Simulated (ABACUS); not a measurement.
# Te2Pt (Moncheite) (P-3m1) in ABACUS: a series of runs

Runs on Te2Pt (Moncheite). Level: PBE. Tasks: single point.

All numbers are computed with ABACUS 3.10.1; they aren't measurements. Logs are shortened: lines on timing, memory, paths and dates and some standing lists are left out, and cuts for length are marked.

## 1. The crystal as given

It takes space group P-3m1 (No. 164, trigonal). Conventional cell: a = 4.010 Å, b = 4.010 Å, c = 5.201 Å, α = 90.00°, β = 90.00°, γ = 120.00°. Around Pt (site symmetry -3m) lie 6 Te at 2.66 Å. Around Te (site symmetry 3m) lie 3 Pt at 2.66 Å.

## 2. Single point, PBE

INPUT reads:

```
INPUT_PARAMETERS
suffix              Te2Pt
calculation         scf
basis_type          pw
pseudo_dir          ./
symmetry            1
dft_functional      pbe
ecutwfc             84
pseudo_rcut         7
nspin               1
nbands              30
ks_solver           dav
smearing_method     fd
smearing_sigma      0.00367493
scf_thr             1e-08
scf_nmax            100
mixing_type         broyden
mixing_beta         0.7
cal_force           1
cal_stress          1
kpar                4
```

STRU reads:

```
ATOMIC_SPECIES
Pt 195.0840 Pt.upf
Te 127.6000 Te.upf

LATTICE_CONSTANT
1.8897261246

LATTICE_VECTORS
4.0100000000 0.0000000000 0.0000000000
-2.0050000000 3.4727618692 0.0000000000
0.0000000000 0.0000000000 5.2010000000

ATOMIC_POSITIONS
Direct

Pt
0.0
1
0.0000000000 0.0000000000 0.0000000000 1 1 1

Te
0.0
2
0.6666666667 0.3333333333 0.7500000000 1 1 1
0.3333333333 0.6666666667 0.2500000000 1 1 1
```

KPT reads:

```
K_POINTS
0
Gamma
6 6 4 0 0 0
```

Potentials or basis: unnamed-code NC PBE, plane waves.

Command:

```sh
OMP_NUM_THREADS=1 mpirun -np 4 abacus > log
```

running log:

```text
[... set-up lines left out ...]
 PW ALGORITHM --------------- ION=   1  ELEC=   1--------------------------------

 Notice: Threshold on eigenvalues was too large.
 hsover_error=0.5 > DRHO=0.150266
 Origin diag ethr = 0.01
 New diag ethr = 0.000300532

 Density error is 0.146577433649
                          Error Threshold = 0.000300532036936
----------------------------------------------------------
     Energy           Rydberg                 eV
----------------------------------------------------------
 E_KohnSham     -696.5933477724      -9477.6387186004
 E_Harris       -701.4391848362      -9543.5697142473
 E_Fermi        1.0721489124         14.5873343133
----------------------------------------------------------

 PW ALGORITHM --------------- ION=   1  ELEC=   2--------------------------------

 Density error is 0.29695169577
                          Error Threshold = 0.000293154867299
----------------------------------------------------------
     Energy           Rydberg                 eV
----------------------------------------------------------
 E_KohnSham     -696.6014123420      -9477.7484426983
 E_Harris       -690.3591369533      -9392.8179289272
 E_Fermi        1.0339807757         14.0680301727
----------------------------------------------------------

 PW ALGORITHM --------------- ION=   1  ELEC=   3--------------------------------

 Density error is 0.00457066009028
                          Error Threshold = 0.000293154867299
----------------------------------------------------------
     Energy           Rydberg                 eV
----------------------------------------------------------
 E_KohnSham     -696.6550543730      -9478.4782799729
 E_Harris       -697.3155565264      -9487.4648728007
 E_Fermi        1.0513197378         14.3039388542
----------------------------------------------------------

 PW ALGORITHM --------------- ION=   1  ELEC=   4--------------------------------

 Density error is 5.19714909295e-05
                          Error Threshold = 9.14132018056e-06
----------------------------------------------------------
     Energy           Rydberg                 eV
----------------------------------------------------------
 E_KohnSham     -696.6558691928      -9478.4893661646
 E_Harris       -696.6256187293      -9478.0777874938
 E_Fermi        1.0495437288         14.2797750115
----------------------------------------------------------

 PW ALGORITHM --------------- ION=   1  ELEC=   5--------------------------------

 Density error is 7.23141848834e-06
                          Error Threshold = 1.03942981859e-07
----------------------------------------------------------
     Energy           Rydberg                 eV
----------------------------------------------------------
 E_KohnSham     -696.6559174280      -9478.4900224380
 E_Harris       -696.6470356203      -9478.3691792446
 E_Fermi        1.0499158340         14.2848377625
----------------------------------------------------------

 PW ALGORITHM --------------- ION=   1  ELEC=   6--------------------------------

 Density error is 9.96405913797e-07
                          Error Threshold = 1.44628369767e-08
----------------------------------------------------------
     Energy           Rydberg                 eV
----------------------------------------------------------
 E_KohnSham     -696.6559188501      -9478.4900417867
 E_Harris       -696.6583116454      -9478.5225974365
 E_Fermi        1.0500139534         14.2861727452
----------------------------------------------------------

 PW ALGORITHM --------------- ION=   1  ELEC=   7--------------------------------

 Density error is 6.47929280961e-08
                          Error Threshold = 1.99281182759e-09
----------------------------------------------------------
     Energy           Rydberg                 eV
----------------------------------------------------------
 E_KohnSham     -696.6559190422      -9478.4900444009
 E_Harris       -696.6546652083      -9478.4729851155
 E_Fermi        1.0500439224         14.2865804944
----------------------------------------------------------

 PW ALGORITHM --------------- ION=   1  ELEC=   8--------------------------------

 Density error is 2.10663117441e-08
                          Error Threshold = 1.29585856192e-10
----------------------------------------------------------
     Energy           Rydberg                 eV
----------------------------------------------------------
 E_KohnSham     -696.6559190913      -9478.4900450685
 E_Harris       -696.6557377134      -9478.4875772954
 E_Fermi        1.0500492660         14.2866531981
----------------------------------------------------------

 PW ALGORITHM --------------- ION=   1  ELEC=   9--------------------------------

 Density error is 8.36433865471e-10
                          Error Threshold = 4.21326234881e-11
----------------------------------------------------------
     Energy           Rydberg                 eV
----------------------------------------------------------
 E_KohnSham     -696.6559190965      -9478.4900451396
 E_KS(sigma->0) -696.6556547350      -9478.4864483165
 E_Harris       -696.6558692737      -9478.4893672655
 E_band         -50.1965672723       -682.9593349440
 E_one_elec     -295.1393727880      -4015.5771740635
 E_Hartree      171.2207066966       2329.5772266602
 E_xc           -157.3979793128      -2141.5093723404
 E_Ewald        -415.3387449692      -5650.9735317497
 E_entropy(-TS) -0.0005287231        -0.0071936461
 E_descf        0.0000000000         0.0000000000
 E_exx          0.0000000000         0.0000000000
 E_Fermi        1.0500532510         14.2867074163
----------------------------------------------------------

 charge density convergence is achieved
 final etot is -9478.4900451 eV
 EFERMI = 14.286707416 eV

 STATE ENERGY(eV) AND OCCUPATIONS    NSPIN == 1
 1/6 kpoint (Cartesian) = 0.0000 0.0000 0.0000 (6353 pws)
       1       -85.1232      0.0138889
       2       -39.3544      0.0138889
       3       -39.3544      0.0138889
       4       -39.2300      0.0138889
       5       -23.4082      0.0138889
       6       -23.4082      0.0138889
       7       -23.3945      0.0138889
       8       -23.3940      0.0138889
       9       -23.3940      0.0138889
      10       -23.3924      0.0138889
      11       -23.3924      0.0138889
      12       -23.3907      0.0138889
      13       -23.3818      0.0138889
      14       -23.3818      0.0138889
      15     -0.0754697      0.0138889
      16        3.48880      0.0138889
      17        7.31614      0.0138889
      18        8.12284      0.0138889
      19        8.12284      0.0138889
      20        10.2013      0.0138889
      21        10.2013      0.0138889
      22        11.4803      0.0138889
      23        13.6600      0.0138888
      24        13.6600      0.0138888
      25        15.4095    2.45765e-12
      26        15.4095    2.45765e-12
      27        15.6043    4.98937e-14
      28        16.9531    9.60814e-26
      29        18.6423    2.04245e-40
      30        20.1081    3.78912e-53

 2/6 kpoint (Cartesian) = -0.041563 0.023996 0.0000 (6327 pws)
       1       -85.1232      0.0833333
       2       -39.3553      0.0833333
       3       -39.3547      0.0833333
       4       -39.2299      0.0833333
       5       -23.4078      0.0833333
       6       -23.4061      0.0833333
       7       -23.3972      0.0833333
       8       -23.3952      0.0833333
       9       -23.3934      0.0833333
      10       -23.3919      0.0833333
      11       -23.3905      0.0833333
      12       -23.3891      0.0833333
      13       -23.3834      0.0833333
      14       -23.3814      0.0833333
      15       0.236846      0.0833333
      16        3.29889      0.0833333
      17        7.65106      0.0833333
      18        8.29555      0.0833333
      19        8.36639      0.0833333
      20        9.90501      0.0833333
      21        10.0703      0.0833333
      22        11.0723      0.0833333
      23        12.3465      0.0833333
      24        12.9349      0.0833333
      25        14.0937      0.0816132
      26        15.8329    3.09621e-15
      27        15.8982    8.38875e-16
      28        18.1168    4.49394e-35
      29        19.1968    1.87071e-44
      30        20.7349    8.17003e-58

 3/6 kpoint (Cartesian) = -0.083126 0.047993 0.0000 (6359 pws)
       1       -85.1232      0.0833333
       2       -39.3571      0.0833333
       3       -39.3552      0.0833333
       4       -39.2298      0.0833333
       5       -23.4070      0.0833333
       6       -23.4045      0.0833333
       7       -23.3996      0.0833333
       8       -23.3959      0.0833333
       9       -23.3920      0.0833333
      10       -23.3914      0.0833333
      11       -23.3895      0.0833333
      12       -23.3872      0.0833333
      13       -23.3844      0.0833333
      14       -23.3803      0.0833333
      15        1.07492      0.0833333
      16        2.84014      0.0833333
      17        8.03468      0.0833333
      18        8.67059      0.0833333
      19        8.71386      0.0833333
      20        9.28141      0.0833333
      21        9.99540      0.0833333
      22        10.5916      0.0833333
      23        11.5070      0.0833333
      24        11.6907      0.0833333
      25        12.4075      0.0833333
      26        15.1048    6.52605e-09
      27        16.5769    1.06722e-21
      28        17.8303    1.38482e-32
      29        20.0294    1.09827e-51
      30        20.4457    2.65866e-55

 4/6 kpoint (Cartesian) = 0.12469 0.21597 0.0000 (6368 pws)
       1       -85.1232      0.0416667
       2       -39.3579      0.0416667
       3       -39.3554      0.0416667
       4       -39.2297      0.0416667
       5       -23.4065      0.0416667
       6       -23.4064      0.0416667
       7       -23.3999      0.0416667
       8       -23.3947      0.0416667
       9       -23.3916      0.0416667
      10       -23.3910      0.0416667
      11       -23.3891      0.0416667
      12       -23.3861      0.0416667
      13       -23.3846      0.0416667
      14       -23.3797      0.0416667
      15        1.95519      0.0416667
      16        2.24405      0.0416667
      17        7.27365      0.0416667
      18        8.83297      0.0416667
      19        9.19298      0.0416667
      20        10.3220      0.0416667
      21        10.4831      0.0416667
      22        10.5375      0.0416667
      23        10.6635      0.0416667
      24        10.7554      0.0416667
      25        11.3032      0.0416667
      26        14.4791    0.000869746
      27        16.8608    1.82644e-24
      28        17.9488    6.48048e-34
      29        19.5634    6.11991e-48
      30        20.0325    5.16026e-52

 5/6 kpoint (Cartesian) = -0.041563 0.071989 0.0000 (6357 pws)
       1       -85.1232      0.0833333
       2       -39.3565      0.0833333
       3       -39.3552      0.0833333
       4       -39.2298      0.0833333
       5       -23.4085      0.0833333
       6       -23.4024      0.0833333
       7       -23.3981      0.0833333
       8       -23.3979      0.0833333
       9       -23.3930      0.0833333
      10       -23.3910      0.0833333
      11       -23.3896      0.0833333
      12       -23.3877      0.0833333
      13       -23.3843      0.0833333
      14       -23.3804      0.0833333
      15       0.813763      0.0833333
      16        2.99921      0.0833333
      17        8.19000      0.0833333
      18        8.60076      0.0833333
      19        8.66439      0.0833333
      20        9.15653      0.0833333
      21        9.81778      0.0833333
      22        10.5700      0.0833333
      23        11.6133      0.0833333
      24        11.7241      0.0833333
      25        14.1441      0.0787867
      26        14.9420    1.69287e-07
      27        15.8387    2.75500e-15
      28        18.0252    2.81135e-34
      29        19.4720    7.62304e-47
      30        20.3565    1.58119e-54

 6/6 kpoint (Cartesian) = 0.12469 0.16797 0.0000 (6374 pws)
       1       -85.1232       0.166667
       2       -39.3575       0.166667
       3       -39.3558       0.166667
       4       -39.2297       0.166667
       5       -23.4105       0.166667
       6       -23.4014       0.166667
       7       -23.3981       0.166667
       8       -23.3970       0.166667
       9       -23.3928       0.166667
      10       -23.3912       0.166667
      11       -23.3892       0.166667
      12       -23.3857       0.166667
      13       -23.3845       0.166667
      14       -23.3793       0.166667
      15        1.72209       0.166667
      16        2.54058       0.166667
      17        7.57388       0.166667
      18        8.58920       0.166667
      19        8.99776       0.166667
      20        9.32691       0.166667
      21        9.86069       0.166667
      22        10.5006       0.166667
      23        11.2233       0.166667
      24        11.2835       0.166667
      25        12.7965       0.166667
      26        14.4323     0.00859736
      27        15.4134    2.72381e-11
      28        17.5517    7.28365e-30
      29        19.4596    1.95298e-46
      30        21.2565    4.82397e-62

------------------------------------------------------------------------------------------
 TOTAL-FORCE (eV/Angstrom)
------------------------------------------------------------------------------------------
                       Pt1         0.0000000000         0.0000000000         0.0000000000
                       Te1         0.0000000000         0.0000000000        -1.0378278134
                       Te2         0.0000000000         0.0000000000         1.0378278134
------------------------------------------------------------------------------------------

----------------------------------------------------------------
 TOTAL-STRESS (KBAR)
----------------------------------------------------------------
        91.7491316547         0.0000000000         0.0000000000
         0.0000000000        91.7491316535        -0.0000000000
         0.0000000000         0.0000000000        76.9551423719
----------------------------------------------------------------
 TOTAL-PRESSURE: 86.817802 KBAR

 --------------------------------------------
 !FINAL_ETOT_IS -9478.4900451395697019 eV
 --------------------------------------------
```

Run time: 33 s. Hardware: 4 MPI ranks of Intel Xeon Platinum 8259CL at 2.50GHz (Skylake/Cascade Lake), shared host; peak memory 0.68 GiB.

Results:

```yaml
Free_energy: -9478.4900 eV
Pressure: 8.7 GPa
Largest_force: 1.038 eV/Å
Band_gap_on_the_k_mesh: none (metal or under the smearing width)
```

Forces on the atoms (eV/Å):
```
Pt   0.000  0.000  0.000
Te   0.000  0.000 -1.038
Te   0.000  0.000  1.038
```

Caveat: forces of over 1 eV/Å show positions far from the minimum, so gaps and moduli don't describe the material at rest.

## 3. Single point, PBE

Changes to INPUT since step 2:

```diff
@@ -7,6 +7,6 @@
 dft_functional      pbe
-ecutwfc             84
-pseudo_rcut         7
+ecutwfc             40
+pseudo_rcut         10
 nspin               1
-nbands              30
+nbands              18
 ks_solver           dav
@@ -20,2 +20,6 @@
 cal_stress          1
+ecutrho             320
+out_chg             1
+out_pot             2
+out_elf             0
 kpar                4
```

Changes to STRU since step 2:

```diff
@@ -1,4 +1,4 @@
 ATOMIC_SPECIES
-Pt 195.0840 Pt.upf
-Te 127.6000 Te.upf
+Pt 195.0840 pt_pbe_v1.4.uspp.F.UPF
+Te 127.6000 te_pbe_v1.uspp.F.UPF
```

KPT is that of step 2.

Potentials or basis: GBRV ultrasoft 1.5 PBE, plane waves.

Command:

```sh
OMP_NUM_THREADS=1 mpirun -np 4 abacus > log
```

Wall time 37 s (4 MPI ranks of Intel Xeon Platinum 8259CL at 2.50GHz (Skylake/Cascade Lake), shared host); peak memory 0.96 GiB.

It converged, with:

| Quantity | Value |
| --- | --- |
| Free energy | -3588.6000 eV |
| Pressure | 9.6 GPa |
| Largest force | 1.249 eV/Å |
| Band gap on the k mesh | none (metal or under the smearing width) |

Forces in eV/Å, atoms in the order of the input:
```
Pt   0.000  0.000  0.000
Te   0.000  0.000 -1.249
Te   0.000  0.000  1.249
```

Stress tensor (GPa, compression positive):
```
10.32  0.00  0.00
 0.00 10.32  0.00
 0.00  0.00  8.24
```

Levels at points of the mesh, in eV from the Fermi level:
| k point | band 10 | band 11 | band 12 | band 13 | band 14 | band 15 | band 16 | band 17 | band 18 |
| --- | --- | --- | --- | --- | --- | --- | --- | --- | --- |
| (0.00, 0.00, 0.00) | -4.06 | -2.76 | -0.64 | -0.64 | 1.12 | 1.12 | 1.31 | 2.63 | 4.39 |
| (0.50, 0.50, 0.00) | -3.73 | -3.69 | -3.61 | -3.52 | -2.94 | 0.20 | 2.59 | 3.63 | 5.23 |
| (0.00, 0.00, 0.50) | -4.10 | -2.36 | -1.38 | -1.19 | -1.19 | 2.28 | 2.28 | 4.01 | 4.89 |
| (0.50, 0.50, 0.50) | -3.75 | -3.66 | -3.38 | -2.76 | -0.84 | 0.58 | 1.38 | 4.25 | 4.26 |

Caveat: forces of over 1 eV/Å show positions far from the minimum, so gaps and moduli don't describe the material at rest. Spin-orbit coupling is left out, which matters for the levels of Pt, Te.

(Continued in part 2 of 2.)
